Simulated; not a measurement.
MnCuO2 (Crednerite):

```
Cu Mn O
1.0
     2.76500   -1.44200    0.00000
     2.76500    1.44200    0.00000
    -1.48671    0.00000    5.70755
Cu Mn O
1 1 2
Direct
  0.50000 0.50000 0.50000
  0.00000 0.00000 0.00000
  0.58400 0.58400 0.85700
  0.41600 0.41600 0.14300
```

```yaml
Program: an electronic-structure code
Task: relaxation of cell and atoms
Functional: PBEsol
Potentials_or_basis: built-in PAW
Cutoff: "420 eV (not typed: the program's choice for these potentials)"
k_mesh: 10 × 10 × 5
Occupations: fermi-dirac, width 0.05 eV
Spin: collinear spin, ferromagnetic start
Starting_moments: "[0.6, 4.0, 0.0, 0.0] μB"
```

At the start: volume 11.38 Å³/atom.

**Question.** How do energy, volume and symmetry change on relaxing?

**Answer.** It ends after 12 steps and the volume is 11.29 Å³/atom (-0.8 %); space group C2/m (No. 12, to 0.05 Å); moment 3.99 μB per cell.

The path:
```tsv
step	energy change (eV)	largest force (eV/Å)	volume (Å³)
1	0.0000	5.9656	45.51
2	-0.8852	3.4338	45.41
3	-1.2302	1.0459	45.28
4	-1.3242	0.4458	44.30
5	-1.3657	0.1059	44.67
6	-1.3684	0.0092	45.08
7	-1.3684	0.0045	45.15
8	-1.3685	0.0028	45.16
9	-1.3686	0.0005	45.15
10	-1.3675	0.0008	45.15
11	-1.3676	0.0010	45.15
12	-1.3676	0.0009	45.15
```

Final structure:
```
Cu Mn O
1.0
     2.77171   -1.43638    0.02790
     2.77171    1.43638    0.02790
    -1.43273    0.00000    5.65533
Cu Mn O
1 1 2
Direct
  0.50000 0.50000 0.50000
  0.00000 0.00000 0.00000
  0.59569 0.59569 0.81995
  0.40431 0.40431 0.18005
```

Caveat: the plane-wave basis is chosen anew once the cell has moved, so the energies of steps on either side of that aren't comparable; the pressure holds a Pulay correction of +0.6 GPa for the finite cutoff; only a ferromagnetic start was run, and an antiferromagnetic order may lie lower in energy; the PAW data sets come from PBE, with cores solved anew for the run's functional, which leaves a small shift of forces and pressure.

The PBEsol cell relaxation behind this (4 atoms in its input) took 92 s of wall time on 2 threads of Intel Xeon 6975P-C (Granite Rapids), with a peak memory of 0.65 GiB. The command was `dft run input.yaml --threads 2 --pin off --max-ram 5632MiB --backend cpu --events-out ev --progress --plain --runs-dir out`. The host was shared, and the program was a development build.
